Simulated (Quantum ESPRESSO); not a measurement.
# CrB (Cmcm) in Quantum ESPRESSO: a series of runs, part 2 of 2

Quantum ESPRESSO 7.5.

## Step 8: Single point, LDA, collinear spin, ferromagnetic start, 9.06 Å³/atom

pw.in

```
&CONTROL
  calculation = 'scf'
  prefix = 'pwscf'
  outdir = './tmp'
  pseudo_dir = './pseudo'
  tprnfor = .true.
  tstress = .true.
  disk_io = 'nowf'
/
&SYSTEM
  ibrav = 0
  nat = 4
  ntyp = 2
  ecutwfc = 45
  ecutrho = 360
  nbnd = 28
  occupations = 'smearing'
  smearing = 'fd'
  degauss = 0.00367493
  nspin = 2
  starting_magnetization(1) = 0.2143
  starting_magnetization(2) = 0
/
&ELECTRONS
  conv_thr = 8d-10
  electron_maxstep = 120
  mixing_beta = 0.3
/
ATOMIC_SPECIES
Cr    51.9961 cr_lda_v1.5.uspp.F.UPF
B     10.8100 b_lda_v1.4.uspp.F.UPF
CELL_PARAMETERS angstrom
   1.5136152349   -4.0060587793    0.0000000000
   1.5136152349    4.0060587793    0.0000000000
   0.0000000000    0.0000000000    2.9895047953
ATOMIC_POSITIONS crystal
Cr     0.1445000000    0.8555000000    0.2500000000
Cr     0.8555000000    0.1445000000    0.7500000000
B      0.4350000000    0.5650000000    0.2500000000
B      0.5650000000    0.4350000000    0.7500000000
K_POINTS automatic
8 8 8 0 0 0
```

Run with:

```
$ OMP_NUM_THREADS=1 mpirun -n 2 pw.x -nk 2 -in pw.in > pw.out
```

The run converged. Its results:

```yaml
Free_energy: -4950.8152 eV
Pressure: -33.4 GPa
Largest_force: 0.226 eV/Å
Band_gap_on_the_k_mesh: none (metal or under the smearing width)
Net_moment: 0.00 μB per cell
Absolute_moment: 0.00 μB per cell
Valence_electrons_inside_the_program's_atomic_spheres: Cr 11.58; B 1.47
```

Caveat: the cell as given lies far from equilibrium; the starting moments collapsed, and a magnetic state may lie lower.

## Step 9: Equation of state, LDA, collinear spin, ferromagnetic start

Potentials or basis: GBRV 1.5 LDA.

No new run: the results of the series are fitted here.

Results:

```
Equilibrium volume                        : 7.99 Å³/atom (rough: see the caveat)
Bulk modulus at fixed shape and positions : 341 GPa (rough)
```

Energy against volume, from the lowest point:
| volume (Å³/atom) | energy (meV/atom) |
| --- | --- |
| 8.038 | 0.00 |
| 8.209 | 5.98 |
| 8.380 | 18.73 |
| 8.551 | 37.54 |
| 8.722 | 61.79 |
| 8.893 | 90.95 |
| 9.064 | 124.47 |

Caveat: the minimum lies near or beyond the end of the volumes run; the cell was scaled at fixed shape and fractional positions, which overstates the stiffness of a crystal with free parameters, most of all of layers and chains.

## Step 10: Band structure, r2SCAN, collinear spin, ferromagnetic start

pw.in

```
&CONTROL
  calculation = 'scf'
  prefix = 'pwscf'
  outdir = './tmp'
  pseudo_dir = './pseudo'
  tprnfor = .true.
  disk_io = 'low'
/
&SYSTEM
  ibrav = 0
  celldm(1) = 8
  nat = 4
  ntyp = 2
  ecutwfc = 70
  nbnd = 28
  input_dft = 'r2scan'
  occupations = 'smearing'
  smearing = 'fd'
  degauss = 0.00367493
  nspin = 2
  starting_magnetization(1) = 0.2143
  starting_magnetization(2) = 0
  nosym = .true.
/
&ELECTRONS
  conv_thr = 1d-08
  electron_maxstep = 120
  mixing_beta = 0.3
/
ATOMIC_SPECIES
Cr    51.9961 Cr_ONCV_PBE-1.2.upf
B     10.8100 B_ONCV_PBE-1.2.upf
CELL_PARAMETERS alat
  0.3506623040009  -0.9280917429568   0.0000000000000
  0.3506623040009   0.9280917429568   0.0000000000000
  0.0000000000000   0.0000000000000   0.6925846246753
ATOMIC_POSITIONS crystal
Cr     0.1445000000    0.8555000000    0.2500000000
Cr     0.8555000000    0.1445000000    0.7500000000
B      0.4350000000    0.5650000000    0.2500000000
B      0.5650000000    0.4350000000    0.7500000000
K_POINTS automatic
7 7 6 0 0 0
```

bands.in

```
&CONTROL
  calculation = 'bands'
  prefix = 'pwscf'
  outdir = './tmp'
  pseudo_dir = './pseudo'
  disk_io = 'low'
  verbosity = 'high'
/
&SYSTEM
  ibrav = 0
  celldm(1) = 8
  nat = 4
  ntyp = 2
  ecutwfc = 70
  nbnd = 28
  input_dft = 'r2scan'
  occupations = 'smearing'
  smearing = 'fd'
  degauss = 0.00367493
  nspin = 2
  starting_magnetization(1) = 0.2143
  starting_magnetization(2) = 0
  nosym = .true.
/
&ELECTRONS
  conv_thr = 1d-08
  electron_maxstep = 120
  mixing_beta = 0.3
  diago_full_acc = .true.
  startingwfc = 'random'
/
ATOMIC_SPECIES
Cr    51.9961 Cr_ONCV_PBE-1.2.upf
B     10.8100 B_ONCV_PBE-1.2.upf
CELL_PARAMETERS alat
  0.3506623040009  -0.9280917429568   0.0000000000000
  0.3506623040009   0.9280917429568   0.0000000000000
  0.0000000000000   0.0000000000000   0.6925846246753
ATOMIC_POSITIONS crystal
Cr     0.1445000000    0.8555000000    0.2500000000
Cr     0.8555000000    0.1445000000    0.7500000000
B      0.4350000000    0.5650000000    0.2500000000
B      0.5650000000    0.4350000000    0.7500000000
K_POINTS crystal
60
 0.0000000000  0.0000000000  0.0000000000 1
 0.0476148604  0.0476148604  0.0000000000 1
 0.0952297208  0.0952297208  0.0000000000 1
 0.1428445812  0.1428445812  0.0000000000 1
 0.1904594416  0.1904594416  0.0000000000 1
 0.2380743020  0.2380743020  0.0000000000 1
 0.2856891624  0.2856891624  0.0000000000 1
 0.0000000000  0.5000000000  0.0000000000 1
 0.0000000000  0.5000000000  0.1000000000 1
 0.0000000000  0.5000000000  0.2000000000 1
 0.0000000000  0.5000000000  0.3000000000 1
 0.0000000000  0.5000000000  0.4000000000 1
 0.0000000000  0.5000000000  0.5000000000 1
 0.2856891624  0.2856891624  0.5000000000 1
 0.2380743020  0.2380743020  0.5000000000 1
 0.1904594416  0.1904594416  0.5000000000 1
 0.1428445812  0.1428445812  0.5000000000 1
 0.0952297208  0.0952297208  0.5000000000 1
 0.0476148604  0.0476148604  0.5000000000 1
 0.0000000000  0.0000000000  0.5000000000 1
 0.0000000000  0.0000000000  0.4166666667 1
 0.0000000000  0.0000000000  0.3333333333 1
 0.0000000000  0.0000000000  0.2500000000 1
 0.0000000000  0.0000000000  0.1666666667 1
 0.0000000000  0.0000000000  0.0833333333 1
 0.0000000000  0.0000000000  0.0000000000 1
-0.1250000000  0.1250000000  0.0000000000 1
-0.2500000000  0.2500000000  0.0000000000 1
-0.3750000000  0.3750000000  0.0000000000 1
-0.5000000000  0.5000000000  0.0000000000 1
-0.4571378325  0.5428621675  0.0000000000 1
-0.4142756649  0.5857243351  0.0000000000 1
-0.3714134974  0.6285865026  0.0000000000 1
-0.3285513299  0.6714486701  0.0000000000 1
-0.2856891624  0.7143108376  0.0000000000 1
-0.2856891624  0.7143108376  0.0833333333 1
-0.2856891624  0.7143108376  0.1666666667 1
-0.2856891624  0.7143108376  0.2500000000 1
-0.2856891624  0.7143108376  0.3333333333 1
-0.2856891624  0.7143108376  0.4166666667 1
-0.2856891624  0.7143108376  0.5000000000 1
-0.3214076353  0.6785923647  0.5000000000 1
-0.3571261082  0.6428738918  0.5000000000 1
-0.3928445812  0.6071554188  0.5000000000 1
-0.4285630541  0.5714369459  0.5000000000 1
-0.4642815271  0.5357184729  0.5000000000 1
-0.5000000000  0.5000000000  0.5000000000 1
-0.5000000000  0.5000000000  0.4285714286 1
-0.5000000000  0.5000000000  0.3571428571 1
-0.5000000000  0.5000000000  0.2857142857 1
-0.5000000000  0.5000000000  0.2142857143 1
-0.5000000000  0.5000000000  0.1428571429 1
-0.5000000000  0.5000000000  0.0714285714 1
-0.5000000000  0.5000000000  0.0000000000 1
 0.0000000000  0.0000000000  0.5000000000 1
-0.1000000000  0.1000000000  0.5000000000 1
-0.2000000000  0.2000000000  0.5000000000 1
-0.3000000000  0.3000000000  0.5000000000 1
-0.4000000000  0.4000000000  0.5000000000 1
-0.5000000000  0.5000000000  0.5000000000 1
```

Potentials or basis: SG15 PBE 1.2.

Run with:

```
$ OMP_NUM_THREADS=1 mpirun -n 2 pw.x -nk 2 -in pw.in > pw.out
$ OMP_NUM_THREADS=1 mpirun -n 2 pw.x -nk 2 -in bands.in > bands.out
```

Results (log left out):

| Item | Value |
| --- | --- |
| Free energy | -4714.9325 eV |
| Largest force | 0.325 eV/Å |
| Band gap on the k mesh | none (metal or under the smearing width) |
| Net moment | 1.88 μB per cell |
| Absolute moment | 2.33 μB per cell |
| Site moments | Cr +0.96, +0.97; B -0.07 μB |
| Valence electrons inside the program's atomic spheres | Cr 11.47; B 1.45 |

Forces on the atoms (eV/Å):
```
Cr   0.000  0.325  0.000
Cr   0.000 -0.322  0.000
B    0.000  0.092  0.000
B    0.000 -0.094  0.000
```

Levels at the corners of the path, in eV from the Fermi level:
Spin up:
```
point  band 15  band 16  band 17  band 18  band 19  band 20  band 21  band 22
    Γ    -2.10    -1.42    -0.93    -0.31    -0.25    -0.08     0.92     3.69
    X    -2.15    -2.06    -1.35    -0.72     0.43     0.61     0.74     3.36
    S    -2.49    -2.05    -0.96    -0.54     0.43     0.60     0.69     3.53
    R    -2.77    -2.77     0.41     0.41     0.57     0.57     2.79     2.79
    A    -2.75    -2.75     0.18     0.19     0.50     0.50     2.45     2.45
    Z    -3.00    -2.99     0.19     0.19     0.51     0.52     2.13     2.13
    Γ    -2.10    -1.42    -0.93    -0.31    -0.25    -0.08     0.92     3.69
    Y    -2.62    -1.28    -0.48    -0.06     0.09     0.23     1.19     2.53
   X1    -2.15    -2.06    -1.35    -0.72     0.43     0.61     0.74     3.36
   A1    -2.75    -2.75     0.18     0.19     0.50     0.50     2.45     2.45
    T    -2.42    -2.42    -1.28    -1.28     0.01     0.01     1.06     1.06
    Y    -2.62    -1.28    -0.48    -0.06     0.09     0.23     1.19     2.53
    Z    -3.00    -2.99     0.19     0.19     0.51     0.52     2.13     2.13
    T    -2.42    -2.42    -1.28    -1.28     0.01     0.01     1.06     1.06
```
Spin down:
```
point  band 13  band 14  band 15  band 16  band 17  band 18  band 19  band 20
    Γ    -3.08    -3.04    -1.12     0.10     0.33     0.68     1.32     2.03
    X    -3.36    -2.65    -0.94    -0.47     0.15     0.33     1.66     1.97
    S    -4.12    -2.55    -1.36    -0.73     0.66     0.86     1.67     1.69
    R    -4.16    -4.16    -2.09    -2.09     1.91     1.91     2.52     2.52
    A    -3.90    -3.90    -2.02    -2.02     1.71     1.71     2.37     2.37
    Z    -3.10    -3.10    -2.60    -2.60     1.94     1.94     2.37     2.37
    Γ    -3.08    -3.04    -1.12     0.10     0.33     0.68     1.32     2.03
    Y    -2.90    -2.86    -1.37     0.28     0.57     1.57     1.73     1.78
   X1    -3.36    -2.65    -0.94    -0.47     0.15     0.33     1.66     1.97
   A1    -3.90    -3.90    -2.02    -2.02     1.71     1.71     2.37     2.37
    T    -2.18    -2.18    -1.22    -1.22     0.27     0.28     1.27     1.27
    Y    -2.90    -2.86    -1.37     0.28     0.57     1.57     1.73     1.78
    Z    -3.10    -3.10    -2.60    -2.60     1.94     1.94     2.37     2.37
    T    -2.18    -2.18    -1.22    -1.22     0.27     0.28     1.27     1.27
```

Caveat: the k mesh is coarse; the potentials were made for another functional, which shifts forces and pressure.
